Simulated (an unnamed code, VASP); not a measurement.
# Two plane-wave programs on Ge

INCAR

```
SYSTEM = Ge
  PREC = Accurate
  ENCUT = 600
  EDIFF = 1E-7
  ISMEAR = 0
  SIGMA = 0.1
  LREAL = .FALSE.
  LASPH = .TRUE.
  NELM = 60
  ALGO = Normal
  ISIF = 4
  LWAVE = .FALSE.
  LCHARG = .FALSE.
  GGA = PS
  IBRION = 2
  NSW = 50
  EDIFFG = -0.01
```

Contents of KPOINTS:

```
Automatic mesh
0
G
  16 16 16
  0 0 0
```

File POSCAR:

```
Ge
1.0
   -2.4857179728      2.4857179728      1.3512341856
    2.4857179728     -2.4857179728      1.3512341856
    2.4857179728      2.4857179728     -1.3512341856
Ge
2
Direct
    0.2500000000      0.7500000000      0.5000000000
    0.5000000000      0.5000000000      0.0000000000
```

Input for the unnamed code:

```yaml
crystal:
  lattice:
    - [-2.4857179728, 2.4857179728, 1.3512341856]
    - [2.4857179728, -2.4857179728, 1.3512341856]
    - [2.4857179728, 2.4857179728, -1.3512341856]
  atoms:
    - { symbol: Ge, position: [0.25, 0.75, 0.5] }
    - { symbol: Ge, position: [0.5, 0.5, 0.0] }
basis:
  ecutwfc: 420
kpoints:
  mp_grid: { grid: [16, 16, 16] }
hamiltonian:
  xc: pbesol
scf:
  occupations: { method: gaussian, width: 0.1 }
output:
  forces: true
  stress: true
  eigenvalues: true
relax:
  adjacent_minimum: "off"
  f_tol: 0.01
  max_steps: 30
  cell: { stress_tol: 0.1, fix: [volume] }
```

Alike in both runs: task relaxation of shape and atoms at fixed volume; functional PBEsol; k mesh 16 × 16 × 16; occupations gaussian, width 0.1 eV; no spin polarisation.

```csv
,VASP,unnamed code
version,VASP 6.6.1,unnamed code
potentials or method,"VASP PAW PBE potentials, release 64 (Ge_d)","scalar-relativistic, plane waves, PAW"
plane-wave cutoff (eV),600,420
valence electrons in the cell,28,28
```

|  | VASP | unnamed code | unnamed code less VASP |
| --- | --- | --- | --- |
| gap on the k mesh at the Fermi level, each at its own relaxed structure (eV) | none | none | - |
| relaxed volume (Å³/atom) | 16.70 | 16.70 | 0.000 |
| relaxed cell length with the largest relative difference (Å) | 3.767 | 3.767 | +0.0002 |

A gap of «none» marks a metal or a gap that the smearing closes.

Caveats: the PAW data sets were made with another functional, which shifts forces and pressure a little (VASP).

How long it took:

|  | unnamed code | VASP |
| --- | --- | --- |
| wall time | 28 s | not given |
| run on | 1 thread | 1 core |
| processor | Arm Neoverse V2 | Intel Xeon Platinum 8488C (Sapphire Rapids) |
| launch command | `dft run input.yaml --threads 1 --pin off --max-ram 2560MiB --backend cpu --events-out ev --progress --plain --runs-dir out` | `mpirun -np 1 vasp_std > vasp.out` |

Each run was timed once on a host shared with other jobs, which can slow it. The unnamed code's time covers its whole relaxation, of 3 steps. The unnamed code was a development build. These times show the scale of the cost.
